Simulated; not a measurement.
## How much do the gradients of SnCl2 with a Cl vacancy depend on the method?

Cell: a supercell of SnCl2 (space group Pnma) built from an entry of the Crystallography Open Database (COD), with the ions relaxed around the defect (PBE).

```cif
data_Sn8Cl15
_symmetry_space_group_name_H-M 'Pm'
_symmetry_Int_Tables_number 6
_cell_length_a 7.7930
_cell_length_b 8.8600
_cell_length_c 9.2070
_cell_angle_alpha 90.000
_cell_angle_beta 90.000
_cell_angle_gamma 90.000
loop_
_atom_site_label
_atom_site_type_symbol
_atom_site_symmetry_multiplicity
_atom_site_Wyckoff_symbol
_atom_site_fract_x
_atom_site_fract_y
_atom_site_fract_z
Sn1 Sn 1 a 0.1749 0.0000 0.9115
Sn2 Sn 1 b 0.2837 0.5000 0.9176
Sn3 Sn 2 c 0.7693 0.2649 0.1003
Sn5 Sn 1 a 0.7410 0.0000 0.5701
Sn6 Sn 1 b 0.7499 0.5000 0.5739
Sn7 Sn 2 c 0.2866 0.2500 0.4298
Cl9 Cl 1 a 0.9939 0.0000 0.1572
Cl10 Cl 1 b 0.9952 0.5000 0.1380
Cl11 Cl 2 c 0.9321 0.2175 0.8448
Cl13 Cl 1 a 0.5298 0.0000 0.3401
Cl14 Cl 1 b 0.5356 0.5000 0.3428
Cl15 Cl 2 c 0.4961 0.2449 0.6569
Cl17 Cl 1 b 0.6382 0.5000 0.9236
Cl18 Cl 2 c 0.3491 0.2496 0.0704
Cl20 Cl 1 a 0.1502 0.0000 0.5752
Cl21 Cl 1 b 0.1557 0.5000 0.5824
Cl22 Cl 2 c 0.8708 0.2538 0.4190
```

One atom of each set is listed.

First run. Method: Kohn–Sham DFT, PBE, plane waves and PAW, scalar-relativistic, 420 eV cutoff, Γ-centred 3×2×2 k-points, Fermi–Dirac smearing 0.01 eV, cell charge +1.

```csv
site,V_zz (10²¹ V/m²),η
Sn1,-6.14,0.07
Sn2,8.71,0.02
Sn3,-6.52,0.30
Sn5,-6.27,0.80
Sn6,-5.26,0.99
Sn7,-7.52,0.67
Cl10,-8.69,0.20
Cl11,-6.58,0.82
Cl13,4.93,0.10
Cl14,4.21,0.24
Cl15,5.79,0.38
Cl18,6.66,0.87
Cl20,-6.62,0.28
Cl21,-5.66,0.49
```

Second run. The same atoms and settings, except that the functional is r2SCAN and the cutoff is 500 eV.

Question: Given the first result, estimate the second.

Answer: 

```json
{"site": "Sn1", "V_zz": "-7.07", "η": "0.07", "change of V_zz": "-0.93"}
{"site": "Sn2", "V_zz": "9.13", "η": "0.16", "change of V_zz": "+0.42"}
{"site": "Sn3", "V_zz": "-6.87", "η": "0.25", "change of V_zz": "-0.35"}
{"site": "Sn5", "V_zz": "-6.99", "η": "0.66", "change of V_zz": "-0.72"}
{"site": "Sn6", "V_zz": "-6.04", "η": "0.83", "change of V_zz": "-0.78"}
{"site": "Sn7", "V_zz": "-8.27", "η": "0.59", "change of V_zz": "-0.75"}
{"site": "Cl10", "V_zz": "-8.61", "η": "0.24", "change of V_zz": "+0.08"}
{"site": "Cl11", "V_zz": "-6.43", "η": "0.83", "change of V_zz": "+0.15"}
{"site": "Cl13", "V_zz": "5.10", "η": "0.10", "change of V_zz": "+0.17"}
{"site": "Cl14", "V_zz": "4.35", "η": "0.24", "change of V_zz": "+0.14"}
{"site": "Cl15", "V_zz": "5.89", "η": "0.34", "change of V_zz": "+0.10"}
{"site": "Cl18", "V_zz": "6.85", "η": "0.80", "change of V_zz": "+0.19"}
{"site": "Cl20", "V_zz": "-6.64", "η": "0.33", "change of V_zz": "-0.02"}
{"site": "Cl21", "V_zz": "-5.83", "η": "0.52", "change of V_zz": "-0.17"}
```

The largest change of V_zz is on Sn1, from -6.14 to -7.07. In per cent, |V_zz| changes by +5 to +15 on Sn, -2 to +4 on Cl (all sites that start above 0.5). Where |V_zz| stays above 0.1, η moves most on Sn6, from 0.99 to 0.83. The table leaves out 3 of the 17 sites, with |V_zz| up to 5.70; their tensors move by 0.15 at most along any direction. The statements above cover all sites. Isomer shifts (Sn against SnO₂, from the density at the nucleus and a line fitted to measured compounds for each functional; the lines scatter by about 0.1 mm/s, so smaller changes between functionals mean little): Sn1 4.07 → 4.10 mm/s; Sn2 4.07 → 4.09 mm/s; Sn3 4.13 → 4.17 mm/s; Sn5 4.15 → 4.19 mm/s; Sn6 4.14 → 4.18 mm/s, among others.

The defect repeats with the cell of 23 atoms, so it feels its images: sites between two images don't show the values beside a lone defect, and zeros or small values of η there can come from the images' arrangement. Cl and Sn carry a gradient in the pure host already, so the values there aren't the defect's effect alone. A uniform background compensates the cell's charge. Without spin–orbit coupling (the program notes it for Sn) the gradients can shift by some per cent, and by up to a factor of two, as the program warns.
For the second run: With these PAW files V_zz is typically within 2 to 3 % of all-electron values, but misses above 10 % occur on Sn.

Timing: of two timed runs behind this (inputs of 23 atoms), the shorter took 61 s of wall time and the longer 1.9 min, on one thread of AMD EPYC 9R45 (Zen 5). Launch command: `dft run input.yaml --threads 1 --pin off --max-ram 3072MiB --backend cpu --events-out ev --progress --plain --runs-dir out`. The machines were shared, so the times are rough. The program was a development build.
